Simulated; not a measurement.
Level of theory: DFT PBE, scalar-relativistic, plane waves, PAW. All cells share a 420 eV cutoff and Γ-centred k meshes spaced at most about 0.3 Å⁻¹ (2π included). No spin polarisation.

All energies are static (0 K, no zero-point motion).

Question: Order these relaxed structures of RbBH4 by energy, lowest first, with the energy over the lowest of them.
1.

```
CELL_PARAMETERS angstrom
4.22657 0.00000 0.00000
0.00000 4.22657 0.00000
0.00000 0.00000 5.20758
ATOMIC_POSITIONS crystal
Rb 0.00000 0.00000 0.55292
B 0.50000 0.50000 0.25728
H 0.26885 0.50000 0.10374
H 0.73115 0.50000 0.10374
H 0.50000 0.26885 0.10374
H 0.50000 0.73115 0.10374
```

2.

```
CELL_PARAMETERS angstrom
3.11676 -3.12446 0.00000
3.11676 3.12446 0.00000
0.00000 0.00000 4.28682
ATOMIC_POSITIONS crystal
Rb 0.00000 0.00000 0.00000
B 0.50000 0.50000 0.50000
H 0.72765 0.50020 0.66482
H 0.27235 0.49980 0.66482
H 0.49980 0.27235 0.33518
H 0.50020 0.72765 0.33518
```

Answer: 2 (0 meV/atom), 1 (630 meV/atom). Forms: cell 2 C222; cell 1 P4mm. Origin: cell 1, invented; cell 2, reached from a measured cell (COD). The lowest form computed isn't among them: it has space group F-43m (No. 216), 14.5 Å³/atom, is reached from a Materials Project cell and lies 49 meV/atom below the best shown.

With hydrogen, zero-point motion can shift such differences by 10 meV/atom or more. Cells relaxed within their symmetry can be saddle points. Some candidate types were left out of the draw beforehand, so a known form may be missing.
